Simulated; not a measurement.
# CeP2Pd2 (I4/mmm): further runs, part 2 of 2

The steps go on from the part before.

### 3 Band structure, LDA, non-collinear spin, ferromagnetic start, spin-orbit coupling

input.yaml

```yaml
crystal:
  lattice:
    - [-2.06797807, 2.06797807, 5.01595997]
    - [2.06797807, -2.06797807, 5.01595997]
    - [2.06797807, 2.06797807, -5.01595997]
  atoms:
    - { symbol: Ce, position: [0.0, 0.0, 0.0], spin: 1.0, spin_axis: [0.0, 0.0, 1.0] }
    - { symbol: Pd, position: [0.25, 0.75, 0.5] }
    - { symbol: Pd, position: [0.75, 0.25, 0.5] }
    - { symbol: P, position: [0.61144297, 0.61144297, 0.0] }
    - { symbol: P, position: [0.38855703, 0.38855703, 0.0] }
hamiltonian:
  xc: lda
  pseudopotentials: { kind: paw_fr }
magnetization:
  noncollinear: true
  spin_orbit: true
kpoints:
  mp_grid: { grid: [7, 7, 7] }
  band_path:
    path:
      - [[0.0, 0.0, 0.0], [0.0, 0.0, 0.5], [-0.0849872425, 0.0849872425, 0.5], [-0.2924936213, 0.2924936213, 0.2924936213], [0.0, 0.0, 0.0], [0.5, 0.5, -0.5], [0.2924936213, 0.7075063787, -0.2924936213], [0.0, 0.5, 0.0], [0.25, 0.25, 0.25], [0.5, 0.5, -0.0849872425], [0.5, 0.5, -0.5]]
      - [[0.0, 0.0, 0.5], [0.25, 0.25, 0.25]]
    npoints: 14
scf:
  occupations: { method: fermi_dirac, width: 0.05 }
  n_extra_bands: 12
output:
  forces: true
  stress: true
  eigenvalues: true
  fatbands: true
```

Potentials or basis: built-in PAW.

The run is started by

```
$ dft run input.yaml --threads 2 --pin off --max-ram 5632MiB --backend cpu --events-out ev --progress --plain --runs-dir out
```

Output:

```text
Warning: output.stress: scf.convergence.dr2_threshold = 1e-7 eV (the SCF's general default) is looser than the 5e-10 eV advised for a printed stress (1e-10 eV for each atom of the cell: 5). What an SCF threshold leaves in a stress goes as its square root, and in the free energy as the threshold itself, and one threshold admits the most on a small cell: of the crystals measured, under no hybrid functional and no lock of the moments, on runs that ended without the residual-converged pass, on stresses that held no estimate of that error, the worst erred by over 100 MPa in a component at 1e-7 eV an atom and by under 5 at 1e-10. Set scf.convergence.dr2_threshold to 5e-10 eV or tighter. The threshold is an SCF's pass mark: one that does not reach it within its budget of iterations ends unconverged, or closes short of it on a stop that the run arms, and scf.convergence.dr2_threshold's page says what that costs each kind of run
Warning: RAYON_NUM_THREADS=2 ignored (pool sized by the plan → 2); use --threads N
Ce: projections on atomic orbitals take those of the free atom [Kr 4d10] 4f1 5s2 5p6 5d1 6s2, of charge +0.00 (hamiltonian.pseudopotentials.projection_atoms); the dataset's partial waves leave at most 7.5e-7 of an orbital's norm unspanned inside its sphere
scf.n_extra_bands = 12 over 58 filled bands (N_el = 58.0): the run solves 70 bands
Engine: dft, x86_64-unknown-linux-gnu
Pseudopotentials: kind: paw_fr
Pseudopotential: Ce, paw_fr, valence charge 12, recommended cutoff 420 eV (normal), Ce.paw#standard-fr
Pseudopotential: Pd, paw_fr, valence charge 18, recommended cutoff 420 eV (normal), Pd.paw#standard-fr
Pseudopotential: P, paw_fr, valence charge 5, recommended cutoff 420 eV (normal), P.paw#standard-fr
Functional definition: SPW92
  exchange = slater_x
  correlation = pw_c
Crystal: 5 atoms, lattice volume = 85.804 Å³
Basis set: ecut = 420 eV, 1677 PW (Γ)
Bands: 70, of which v1, the nominal top of the filled ones, is band 58 counted from 1 (57 counted from 0)
Symmetry: 8 space group operations + 8 with time reversal
Magnetic group: BNS 139.537 (UNI 1197), of the structure as read, at distance tolerance 4.4e-5 Å
k-points: 40 of 343 (time reversal used)
Projection manifold: j_resolved (fully-relativistic pseudo-atomic orbitals)
Non-local potential: Ce, projectors of the file, l = 0: 3, l = 1: 4, l = 2: 4, l = 3: 6
Non-local potential: Pd, projectors of the file, l = 0: 2, l = 1: 4, l = 2: 4, l = 3: 2
Non-local potential: P, projectors of the file, l = 0: 2, l = 1: 4, l = 2: 4
PAW form: soft (Blöchl's): semilocal exchange-correlation on the pseudo side does not see the compensation charge
PAW frozen core: Ce, regenerated for the run's functional, and the local potential with it (the file was generated under x = pbe(κ = 0.804, μ = 0.2195149727645171), c = pbe(β = 0.06672455060314922))
PAW frozen core: Pd, regenerated for the run's functional, and the local potential with it (the file was generated under x = pbe(κ = 0.804, μ = 0.2195149727645171), c = pbe(β = 0.06672455060314922))
PAW frozen core: P, regenerated for the run's functional, and the local potential with it (the file was generated under x = pbe(κ = 0.804, μ = 0.2195149727645171), c = pbe(β = 0.06672455060314922))
PAW one-centre angular grid: Ce, 590 points (default); XC on 64 Gauss nodes
[... 34 lines left out ...]
SCF 1 converged in 24 iterations: F = -21553.407754 eV  dr2 = 2.33e-8
NSCF: frozen V_eff on 156 k-points
SCF converged after 24 iterations
Magnetization: |M| = 0.3002 μB,  M = (+0.0000, -0.0000, +0.3002) μB
Absolute magnetization: 0.3399 μB (∫|m|, with the PAW one-centre terms)
  site 0: m = (-0.0000, +0.0000, +0.2956) μB, |m| = 0.2956 μB  (R = 1.29 Å)
  site 1: m = (+0.0000, +0.0000, -0.0049) μB, |m| = 0.0049 μB  (R = 1.03 Å)
  site 2: m = (+0.0000, +0.0000, -0.0049) μB, |m| = 0.0049 μB  (R = 1.03 Å)
  site 3: m = (-0.0000, -0.0000, -0.0026) μB, |m| = 0.0026 μB  (R = 0.92 Å)
  site 4: m = (-0.0000, -0.0000, -0.0026) μB, |m| = 0.0026 μB  (R = 0.92 Å)
Free energy (F): -21553.407754 eV
Harris-Foulkes:  -21553.407754 eV  (|F-HF|=2.34e-8)
Internal energy: -21553.350889 eV  (E = F + TS)
E sigma→0 (E₀):  -21553.379321 eV
Entropy (-TS):   -0.056865 eV (-11.373 meV/atom)
Fermi energy:    15.860181 eV
--- Per-component energies (eV) ---
  E_band       = -356.584732
  E_kinetic    = 1545.087994
  E_local      = -5658.950819  (includes V_loc(G=0)·N_el)
  E_nonlocal   = 474.893265
  E_hartree    = 2364.110258
  E_xc         = -682.745834
  E_vxc        = -796.355411  (∫ρ·V_xc dr)
  E_paw        = -13637.088647  (= ΣΔE_a)
  E_vpaw       = -649.483923  (= ΣTr[D̂ρ^β])
  E_aug_tail   = 0.000386  (compensation charges beyond the density's cutoff)
  E_ewald      = -5960.697502
  E_core_change = 2.040010  (= ΣΔE_core)
  E_smearing   = -0.056865  (= −TS)
  E_closure    = 0.000000  (closes the sum)
  Σ components = -21553.407754   (vs F -21553.407754, Δ=0.00e0)
--- Forces (eV/Å), atoms counted from 1 ---
  atom   1  Ce    -0.00000000     0.00000000     0.00000000
  atom   2  Pd     0.00000000     0.00000000     0.00000000
  atom   3  Pd     0.00000000     0.00000000     0.00000000
  atom   4  P      0.00000000    -0.00000000     0.33142867
  atom   5  P      0.00000000     0.00000000    -0.33142867
  max |Σ_I F_I| component: 9.54e-18 eV/Å
--- Stress (GPa, compression-positive) ---
       -9.178482       0.000000       0.000000
        0.000000      -9.178482       0.000000
        0.000000       0.000000      -8.263970
  P = ⅓ Tr σ = -8.8736 GPa (-88.736 kbar)
--- Band table (eV; the first three rows and the last of 40) ---
  k-point 0: bands = ["-68.9732", "-68.9693", "-68.9569", "-68.9530", "-37.9514", "-37.9500", "-37.9016", "-37.9003", "-33.4316", "-33.4303", "-33.4277", "-33.4237", "-33.4086", "-33.4073", "-33.3093", "-33.3053", "-18.8537", "-18.7190", "-3.5515", "-3.4901", "-0.8933", "-0.8708", "-0.8147", "-0.7031", "2.5050", "2.5065", "5.7665", "5.7688", "8.3071", "8.3082", "10.3143", "10.3173", "10.3285", "10.3311", "10.8687", "10.8701", "11.8739", "11.8769", "12.0136", "12.0160", "12.1425", "12.1445", "12.5597", "12.5597", "12.6950", "12.6981", "13.5354", "13.5396", "13.7714", "13.7802", "13.8080", "13.8155", "14.5733", "14.5774", "14.6045", "14.6424", "14.8865", "14.9467", "14.9616", "15.0146", "16.0485", "16.0899", "16.1222", "16.1433", "16.2440", "16.3506", "16.4342", "16.4491", "16.4925", "16.4981"]
  k-point 1: bands = ["-68.9717", "-68.9678", "-68.9584", "-68.9545", "-37.9468", "-37.9454", "-37.9064", "-37.9051", "-33.4328", "-33.4323", "-33.4130", "-33.4115", "-33.4105", "-33.4098", "-33.3201", "-33.3162", "-18.8465", "-18.7117", "-3.5847", "-3.5214", "-0.9506", "-0.9336", "-0.8777", "-0.8132", "2.8487", "2.8553", "5.7595", "5.7618", "8.6059", "8.6071", "9.8382", "9.8414", "10.5104", "10.5137", "11.1278", "11.1286", "11.4477", "11.4477", "11.6053", "11.6077", "12.3086", "12.3093", "12.6410", "12.6418", "12.6833", "12.6833", "13.1088", "13.1095", "13.3127", "13.3139", "13.8960", "13.9038", "14.1787", "14.2003", "14.5236", "14.5438", "14.9372", "14.9379", "15.6508", "15.7784", "16.0717", "16.0997", "16.1045", "16.1490", "16.2889", "16.3514", "16.4398", "16.4476", "16.4650", "16.4938"]
  k-point 2: bands = ["-68.9682", "-68.9643", "-68.9619", "-68.9579", "-37.9366", "-37.9353", "-37.9173", "-37.9160", "-33.4383", "-33.4381", "-33.4243", "-33.4235", "-33.3781", "-33.3753", "-33.3378", "-33.3343", "-18.8307", "-18.6956", "-3.6443", "-3.5775", "-1.1046", "-1.0232", "-0.9186", "-0.9103", "3.2291", "3.2369", "5.7760", "5.7786", "8.9958", "8.9991", "9.8101", "9.8120", "10.4646", "10.4682", "10.9618", "10.9661", "11.3634", "11.3646", "11.6026", "11.6026", "12.0055", "12.0084", "12.3046", "12.3051", "12.7634", "12.7647", "12.8478", "12.8495", "12.9943", "12.9945", "13.7645", "13.7694", "13.9758", "13.9860", "14.5379", "14.5463", "15.1031", "15.1033", "15.9521", "16.0344", "16.0612", "16.0775", "16.1182", "16.1421", "16.3040", "16.3704", "16.3912", "16.4121", "16.4236", "16.4496"]
  k-point 39: bands = ["-68.9724", "-68.9685", "-68.9577", "-68.9538", "-37.9489", "-37.9476", "-37.9042", "-37.9029", "-33.4305", "-33.4292", "-33.4221", "-33.4181", "-33.4099", "-33.4087", "-33.3153", "-33.3114", "-18.8477", "-18.7129", "-3.5826", "-3.5223", "-0.9893", "-0.9770", "-0.8497", "-0.7473", "3.0905", "3.0942", "5.0482", "5.0509", "9.2003", "9.2007", "10.3009", "10.3012", "10.3969", "10.3975", "10.9820", "10.9838", "11.0880", "11.0929", "11.2361", "11.2386", "11.3462", "11.3483", "12.1792", "12.1843", "13.1923", "13.1986", "13.4125", "13.4164", "13.7573", "13.7618", "14.4843", "14.4925", "14.6853", "14.6941", "15.8304", "15.9173", "15.9786", "15.9904", "15.9987", "16.0728", "16.1855", "16.1993", "16.2492", "16.2927", "16.3688", "16.3996", "16.4520", "16.5978", "16.7252", "16.7899"]
```

Wall time 2.8 min (2 threads of Intel Xeon Platinum 8488C (Sapphire Rapids), shared host); peak memory 1.2 GiB.

Results:

- Free energy: -21553.4078 eV
- Pressure: -8.9 GPa
- Band gap on the k mesh: none (metal or under the smearing width)
- Net moment: 0.30 μB per cell
- Absolute moment: 0.34 μB per cell

Levels at the corners of the path, in eV from the Fermi level:
```csv
point,band 56,band 57,band 58,band 59,band 60,band 61
Γ,-1.22,-0.97,-0.91,-0.90,-0.85,0.19
X,-1.08,-0.73,-0.73,0.02,0.04,0.13
Y,-1.08,-0.80,-0.80,0.06,0.07,0.13
S,-1.14,0.08,0.10,0.17,0.21,0.26
Γ,-1.22,-0.97,-0.91,-0.90,-0.85,0.19
Z,0.10,0.12,0.12,0.20,0.26,0.29
S1,-1.14,0.08,0.10,0.17,0.21,0.26
N,-0.42,0.01,0.12,0.14,0.21,0.27
P,-0.88,-0.87,-0.87,0.03,0.07,0.11
Y1,-1.08,-0.80,-0.80,0.06,0.07,0.13
Z,0.10,0.12,0.12,0.20,0.26,0.29
X,-1.08,-0.73,-0.73,0.02,0.04,0.13
P,-0.88,-0.87,-0.87,0.03,0.07,0.11
```

Moments on the atoms (μB; x, y, z):
```
Ce  0.00 0.00 0.27
Pd  0.00 0.00 0.00
Pd  0.00 0.00 0.00
P   0.00 0.00 0.00
P   0.00 0.00 0.00
```

Caveat: the magnetic or orbital state may not be the lowest; without U or exact exchange the f levels are misplaced, which can close gaps and shift moments and volumes; the PAW data sets come from PBE, with cores solved anew for the run's functional, which leaves a small shift of forces and pressure; the thresholds are loose for stress. The state reached can hang on the start; a lower one may exist.
